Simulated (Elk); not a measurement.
Eigenvalues along a path: LiPb

```
cell (Å)
  3.5220 0.0000 0.0000
  0.0000 3.5220 0.0000
  0.0000 0.0000 3.5220
atom  nuclear charge  fractional position
  1  3.00  0.5000 0.5000 0.5000
  2  82.00  0.0000 0.0000 0.0000
```

The cell is entry 1522614 of the Crystallography Open Database, unrelaxed.

All numbers are PBE results (scalar-relativistic) from Elk 11.2.3 (with local patches), with a Γ-centred 9×9×9 k mesh, Fermi–Dirac smearing of 0.054 eV, R·Kmax = 7.5, lmax = 8, sphere radii Li 1.98, Pb 3.08 bohr, no spin polarisation. Methods: all-electron APW+lo with Dirac cores.

Spin–orbit coupling is left out of the bands (the Dirac cores keep it), which matters for the heavy atoms. Elk's basis wasn't converged run by run.

Path points, in fractions of the reciprocal vectors: Γ (0.000, 0.000, 0.000), X (0.000, 0.500, 0.000), M (0.500, 0.500, 0.000), R (0.500, 0.500, 0.500). The distance column jumps between branches of the path. Levels in eV from the Fermi level; bands 2 to 13, counted from the lowest band of the run. The gap is zero.

```
# k(1/Å) point b2 b3 b4 b5 b6 b7 b8 b9 b10 b11 b12 b13
0.000 Γ -16.94 -16.94 -16.68 -16.68 -16.68 -10.64 2.23 2.23 2.23 5.47 6.43 6.43
0.149 - -16.94 -16.92 -16.69 -16.69 -16.68 -10.57 1.41 2.32 2.32 5.64 6.49 7.23
0.297 - -16.94 -16.88 -16.70 -16.70 -16.68 -10.37 -0.07 2.61 2.61 5.74 6.68 9.07
0.446 - -16.93 -16.83 -16.72 -16.72 -16.68 -10.04 -1.55 3.07 3.07 5.80 6.99 10.06
0.595 - -16.93 -16.77 -16.74 -16.74 -16.68 -9.63 -2.83 3.66 3.66 5.87 7.43 8.79
0.743 - -16.93 -16.76 -16.76 -16.73 -16.68 -9.26 -3.75 4.29 4.29 5.92 7.74 7.74
0.892 X -16.92 -16.76 -16.76 -16.71 -16.68 -9.09 -4.10 4.62 4.62 5.95 7.27 7.27
1.041 - -16.91 -16.77 -16.76 -16.71 -16.68 -9.02 -4.04 3.36 4.71 6.32 6.82 7.33
1.189 - -16.88 -16.79 -16.76 -16.69 -16.69 -8.80 -3.85 1.62 4.98 5.07 7.49 7.52
1.338 - -16.85 -16.82 -16.76 -16.71 -16.65 -8.44 -3.57 -0.03 3.95 5.40 7.74 7.98
1.487 - -16.84 -16.83 -16.76 -16.73 -16.60 -8.00 -3.25 -1.44 3.04 5.89 8.05 8.43
1.635 - -16.86 -16.82 -16.75 -16.75 -16.57 -7.56 -2.98 -2.47 2.41 6.32 8.35 8.88
1.784 M -16.87 -16.82 -16.75 -16.75 -16.55 -7.36 -2.87 -2.87 2.19 6.51 8.48 9.11
1.932 - -16.86 -16.82 -16.75 -16.75 -16.57 -7.57 -2.77 -2.69 2.42 6.30 8.40 8.83
2.081 - -16.84 -16.83 -16.74 -16.74 -16.61 -8.07 -2.47 -2.22 3.09 5.70 8.29 8.46
2.229 - -16.85 -16.81 -16.74 -16.73 -16.67 -8.68 -1.97 -1.63 4.14 4.89 7.82 8.84
2.378 - -16.87 -16.78 -16.74 -16.72 -16.72 -9.28 -1.30 -0.95 4.08 5.37 7.59 9.46
2.526 - -16.89 -16.81 -16.75 -16.71 -16.71 -9.80 -0.47 -0.21 3.38 6.11 8.20 10.03
2.674 - -16.91 -16.87 -16.72 -16.70 -16.70 -10.21 0.45 0.61 2.82 6.11 8.41 9.09
2.823 - -16.93 -16.91 -16.70 -16.69 -16.69 -10.49 1.40 1.46 2.44 5.91 7.14 7.57
2.971 - -16.94 -16.94 -16.68 -16.68 -16.68 -10.62 2.11 2.12 2.25 5.56 6.49 6.57
3.045 Γ -16.94 -16.94 -16.68 -16.68 -16.68 -10.64 2.23 2.23 2.23 5.47 6.43 6.43
3.119 - -16.94 -16.94 -16.68 -16.68 -16.68 -10.63 2.16 2.16 2.16 5.57 6.53 6.53
3.266 - -16.92 -16.92 -16.69 -16.69 -16.69 -10.49 1.71 1.71 1.76 6.20 7.26 7.26
3.413 - -16.89 -16.89 -16.71 -16.70 -16.70 -10.21 1.10 1.10 1.19 7.16 8.45 8.45
3.560 - -16.85 -16.85 -16.72 -16.72 -16.72 -9.81 0.50 0.50 0.62 7.96 9.10 9.10
3.708 - -16.79 -16.79 -16.75 -16.74 -16.74 -9.27 0.00 0.00 0.09 7.64 7.64 7.67
3.855 - -16.77 -16.77 -16.77 -16.73 -16.73 -8.63 -0.38 -0.38 -0.36 6.26 6.26 6.87
4.002 - -16.80 -16.80 -16.80 -16.68 -16.68 -7.90 -0.71 -0.62 -0.62 5.03 5.03 6.03
4.149 - -16.82 -16.82 -16.82 -16.63 -16.63 -7.14 -0.92 -0.73 -0.73 3.99 3.99 5.07
4.296 - -16.84 -16.84 -16.84 -16.59 -16.59 -6.45 -0.94 -0.74 -0.74 3.17 3.17 3.94
4.443 - -16.86 -16.86 -16.86 -16.56 -16.56 -5.95 -0.79 -0.70 -0.70 2.62 2.62 2.89
4.590 R -16.86 -16.86 -16.86 -16.55 -16.55 -5.76 -0.67 -0.67 -0.67 2.43 2.43 2.43
4.739 - -16.86 -16.86 -16.85 -16.56 -16.55 -5.95 -0.95 -0.67 -0.56 2.50 2.77 2.88
4.887 - -16.85 -16.85 -16.83 -16.60 -16.57 -6.42 -1.56 -0.58 -0.23 2.71 3.51 4.03
5.036 - -16.83 -16.83 -16.80 -16.66 -16.59 -7.04 -2.22 -0.28 0.30 3.06 4.31 5.62
5.184 - -16.82 -16.82 -16.77 -16.73 -16.62 -7.66 -2.82 0.24 1.01 3.56 5.02 7.46
5.332 - -16.80 -16.80 -16.79 -16.74 -16.65 -8.20 -3.31 0.98 1.88 4.21 5.65 9.22
5.481 - -16.85 -16.78 -16.78 -16.71 -16.68 -8.63 -3.70 1.92 2.84 5.01 6.25 9.38
5.629 - -16.90 -16.77 -16.77 -16.70 -16.69 -8.93 -3.95 3.06 3.80 5.96 6.81 7.87
5.778 - -16.92 -16.76 -16.76 -16.71 -16.68 -9.07 -4.08 4.28 4.51 6.33 6.99 7.21
5.852 X -16.92 -16.76 -16.76 -16.71 -16.68 -9.09 -4.10 4.62 4.62 5.95 7.27 7.27
7.113 R -16.86 -16.86 -16.86 -16.55 -16.55 -5.76 -0.67 -0.67 -0.67 2.43 2.43 2.43
7.251 - -16.86 -16.85 -16.85 -16.56 -16.55 -5.92 -0.91 -0.91 -0.33 2.41 2.80 2.80
7.388 - -16.86 -16.84 -16.84 -16.61 -16.55 -6.27 -1.42 -1.42 0.58 2.37 3.70 3.70
7.525 - -16.86 -16.81 -16.81 -16.67 -16.55 -6.66 -1.95 -1.95 1.86 2.31 4.86 4.86
7.662 - -16.87 -16.79 -16.79 -16.73 -16.55 -6.99 -2.39 -2.39 2.25 3.37 6.20 6.20
7.800 - -16.87 -16.78 -16.77 -16.77 -16.55 -7.23 -2.70 -2.70 2.21 4.97 7.61 7.61
7.937 - -16.87 -16.81 -16.75 -16.75 -16.55 -7.35 -2.85 -2.85 2.19 6.28 8.44 8.87
8.005 M -16.87 -16.82 -16.75 -16.75 -16.55 -7.36 -2.87 -2.87 2.19 6.51 8.48 9.11
```

Cost: the Elk run behind this (2 atoms in its input) took 15 s on one thread of Intel Xeon 6975P-C (Granite Rapids). Command: `OMP_NUM_THREADS=1 elk`. The host was shared, so the time is rough.
